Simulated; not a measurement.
Theory: DFT PBE, scalar-relativistic, plane waves, PAW.

Cutoff 420 eV; k points 6×6×6 on the computed 3-atom cell (Γ-centred); Gaussian smearing, width 0.02 eV; no spin polarisation.

```
K Se
1.0
     0.00000    3.83800    3.83800
     3.83800    0.00000    3.83800
     3.83800    3.83800    0.00000
K Se
2 1
Direct
  0.25000 0.25000 0.25000
  0.75000 0.75000 0.75000
  0.99414 0.00586 0.00586
```

Task: Is this geometry at equilibrium? Which atom feels the largest force?

Result: It isn't. Atom 3 (Se) feels (-0.10, 0.00, 0.00) eV/Å, 0.095 eV/Å in size.

Task: Give all forces and the stress.

Result:
| atom | Fx | Fy | Fz |
| --- | --- | --- | --- |
| K1 | 0.048 | 0.000 | 0.000 |
| K2 | 0.048 | 0.000 | 0.000 |
| Se3 | -0.095 | 0.000 | 0.000 |
Stress (GPa, compression positive):
```
0.46 0.00 0.00
0.00 0.47 0.00
0.00 0.00 0.47
```

The PBE single point behind this (3 atoms in its input) needed 5.7 s (wall time) on one thread (processor not recorded). The program was a development build.
